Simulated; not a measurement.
ZrRu (CsCl-type structure)

**What was measured.** A cell as deposited of cubic ZrRu (space group Pm-3m), temperature not stated, from the Crystallography Open Database (1963), has a = 3.250 Å and 17.16 Å³/atom.

The computed numbers are results of PBE, scalar-relativistic (no spin polarisation) in a plane-wave PAW code at 420 eV, Γ-centred 10×10×10 mesh, 0.05 eV Gaussian smearing; PAW files: the program's generated set soft_2.

```
Zr Ru
1.0
     3.27038    0.00000    0.00000
     0.00000    3.27038    0.00000
     0.00000    0.00000    3.27038
Zr Ru
1 1
Direct
  0.00000 0.00000 0.00000
  0.50000 0.50000 0.50000
```

The start was a prototype's sites filled with these elements; the Crystallography Open Database holds the compound in this structure.

The cell above was scaled in volume, its shape and atoms being fixed by the lattice's symmetry. Energies are counted from the cell above.

The cell is relaxed to zero pressure at this level.

| V (Å³/atom) | ΔE (meV/atom) | P (GPa) |
| --- | --- | --- |
| 16.53 | 33.6 | 11.7 |
| 16.79 | 17.3 | 8.2 |
| 17.14 | ? | ? |
| 17.49 | 0.0 | 0.0 |
| 17.84 | 3.9 | -3.5 |
| 18.19 | 15.0 | -6.7 |
| 18.71 | 44.0 | -10.8 |
| 19.24 | 85.5 | -14.4 |

Q: Fill in the withheld row.

A: ΔE (meV/atom): 4.2, P (GPa): 3.9.

Q: What do the points give for the equilibrium volume, the bulk modulus and its pressure derivative (third-order Birch–Murnaghan)?

A: V0 = 17.49 Å³/atom, B0 = 185 GPa, B0′ = 4.2.

B0·V0 = 184.7 GPa × 17.49 Å³ = 20.16 eV/atom sets the scale: near the minimum ΔE ≈ ½ B0 V0 x², with x = V/V0 − 1, and a pressure of 1.8 GPa squeezes the volume by about 1 %. At the ends of the curve: x = −5.5 % predicts 30.5 meV/atom and the run gives 33.6; x = +10.0 % predicts 100.8 meV/atom and the run gives 85.5. The lopsidedness is anharmonic: atoms resist being pushed together more than being pulled apart.

**Against experiment.** PBE gives 3.270 Å and 17.49 Å³/atom, +1.9 % in volume (+0.6 % in length) from the database's cell. PBE usually overestimates volumes by a few per cent. The run is a metal.

Timing: 8 of the runs behind this (PBE single point; inputs of 2 atoms) took 1 to 8.4 s of wall time each (median 1.1 s), on 2 threads of Arm Neoverse V1. Launch command: `dft run input.yaml --threads 2 --pin off --max-ram 2662MiB --backend cpu --events-out ev --progress --plain --runs-dir out`. The hosts were shared with other jobs. The program was a development build.
